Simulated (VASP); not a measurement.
# HfS₂: binding between layers, by functional

HfS₂, P-3m1 (no. 164), 3 atoms in the cell.

| Functional | Binding energy, rigid layers (meV/Å²) | Best gap between layers (Å) |
|---|---|---|
| vdW-DF | 17 | 3.3 |
| optB88-vdW | 22 | 3.0 |
| SCAN+rVV10 | 16 | 3.0 |
| vdW-DF2 | 17 | 3.2 |

Limits: The k mesh across the layers changes with the cell's length, which can put small steps into the curve.

## Input of the first row

INCAR:
```
SYSTEM = HfS2
PREC = Accurate ; ENCUT = 520
EDIFF = 1E-6 ; ISMEAR = 0
SIGMA = 0.02 ; LREAL = .FALSE.
LASPH = .TRUE. ; GGA_COMPAT = .FALSE.
ALGO = Normal ; NELM = 150
ISIF = 2 ; LWAVE = .FALSE.
LCHARG = .FALSE. ; GGA = RE
LUSE_VDW = .TRUE. ; AGGAC = 0.0
KPAR = 4
```

KPOINTS.step1:
```
k-points
0
Gamma
  6 6 4
```

KPOINTS.step3:
```
k-points
0
Gamma
  6 6 3
```

KPOINTS.step9:
```
k-points
0
Gamma
  6 6 2
```

POSCAR.step1:
```
HfS2
1.0
    3.6396641800      0.0000000000      0.0000000000
   -1.8198320900      3.1520416411      0.0000000000
    0.0000000000      0.0000000000      5.7555624700
Hf S
1 2
Direct
    0.0000000000      0.0000000000      0.0000000000
    0.3333333330      0.6666666670      0.2483515930
    0.6666666670      0.3333333330      0.7516484070
```

POSCAR.step2:
```
HfS2
1.0
    3.6396641800      0.0000000000      0.0000000000
   -1.8198320900      3.1520416411      0.0000000000
    0.0000000000      0.0000000000      5.9055624700
Hf S
1 2
Direct
    0.0000000000      0.0000000000      0.0000000000
    0.3333333330      0.6666666670      0.2420435160
    0.6666666670      0.3333333330      0.7579564840
```

POSCAR.step3:
```
HfS2
1.0
    3.6396641800      0.0000000000      0.0000000000
   -1.8198320900      3.1520416411      0.0000000000
    0.0000000000      0.0000000000      6.0555624700
Hf S
1 2
Direct
    0.0000000000      0.0000000000      0.0000000000
    0.3333333330      0.6666666670      0.2360479500
    0.6666666670      0.3333333330      0.7639520500
```

POSCAR.step4:
```
HfS2
1.0
    3.6396641800      0.0000000000      0.0000000000
   -1.8198320900      3.1520416411      0.0000000000
    0.0000000000      0.0000000000      6.2055624700
Hf S
1 2
Direct
    0.0000000000      0.0000000000      0.0000000000
    0.3333333330      0.6666666670      0.2303422320
    0.6666666670      0.3333333330      0.7696577680
```

POSCAR.step5:
```
HfS2
1.0
    3.6396641800      0.0000000000      0.0000000000
   -1.8198320900      3.1520416411      0.0000000000
    0.0000000000      0.0000000000      6.3555624700
Hf S
1 2
Direct
    0.0000000000      0.0000000000      0.0000000000
    0.3333333330      0.6666666670      0.2249058390
    0.6666666670      0.3333333330      0.7750941610
```

POSCAR.step6:
```
HfS2
1.0
    3.6396641800      0.0000000000      0.0000000000
   -1.8198320900      3.1520416411      0.0000000000
    0.0000000000      0.0000000000      6.6555624700
Hf S
1 2
Direct
    0.0000000000      0.0000000000      0.0000000000
    0.3333333330      0.6666666670      0.2147681900
    0.6666666670      0.3333333330      0.7852318100
```

POSCAR.step7:
```
HfS2
1.0
    3.6396641800      0.0000000000      0.0000000000
   -1.8198320900      3.1520416411      0.0000000000
    0.0000000000      0.0000000000      7.2555624700
Hf S
1 2
Direct
    0.0000000000      0.0000000000      0.0000000000
    0.3333333330      0.6666666670      0.1970078970
    0.6666666670      0.3333333330      0.8029921030
```

POSCAR.step8:
```
HfS2
1.0
    3.6396641800      0.0000000000      0.0000000000
   -1.8198320900      3.1520416411      0.0000000000
    0.0000000000      0.0000000000      9.0555624700
Hf S
1 2
Direct
    0.0000000000      0.0000000000      0.0000000000
    0.3333333330      0.6666666670      0.1578480750
    0.6666666670      0.3333333330      0.8421519250
```

POSCAR.step9:
```
HfS2
1.0
    3.6396641800      0.0000000000      0.0000000000
   -1.8198320900      3.1520416411      0.0000000000
    0.0000000000      0.0000000000     14.0555624700
Hf S
1 2
Direct
    0.0000000000      0.0000000000      0.0000000000
    0.3333333330      0.6666666670      0.1016966140
    0.6666666670      0.3333333330      0.8983033860
```

Commands (each step's output is kept before the next begins):
```
cat potpaw_PBE.64/Hf_pv/POTCAR potpaw_PBE.64/S/POTCAR > POTCAR
cp KPOINTS.step1 KPOINTS
cp POSCAR.step1 POSCAR
mpirun -np 4 vasp_std > vasp.out
rm WAVECAR CHG
cp POSCAR.step2 POSCAR
mpirun -np 4 vasp_std > vasp.out
rm WAVECAR CHG
cp KPOINTS.step3 KPOINTS
cp POSCAR.step3 POSCAR
mpirun -np 4 vasp_std > vasp.out
rm WAVECAR CHG
cp POSCAR.step4 POSCAR
mpirun -np 4 vasp_std > vasp.out
rm WAVECAR CHG
cp POSCAR.step5 POSCAR
mpirun -np 4 vasp_std > vasp.out
rm WAVECAR CHG
cp POSCAR.step6 POSCAR
mpirun -np 4 vasp_std > vasp.out
rm WAVECAR CHG
cp POSCAR.step7 POSCAR
mpirun -np 4 vasp_std > vasp.out
rm WAVECAR CHG
cp POSCAR.step8 POSCAR
mpirun -np 4 vasp_std > vasp.out
rm WAVECAR CHG
cp KPOINTS.step9 KPOINTS
cp POSCAR.step9 POSCAR
mpirun -np 4 vasp_std > vasp.out
```

Changes of the last row against the first:
```
(all steps)
- GGA = RE
+ GGA = ML
+ ZAB_VDW = -1.8867
```

VASP 6.6.1 took 717 s on 4 cores (Intel Xeon 6975P-C (Granite Rapids)), a shared host.
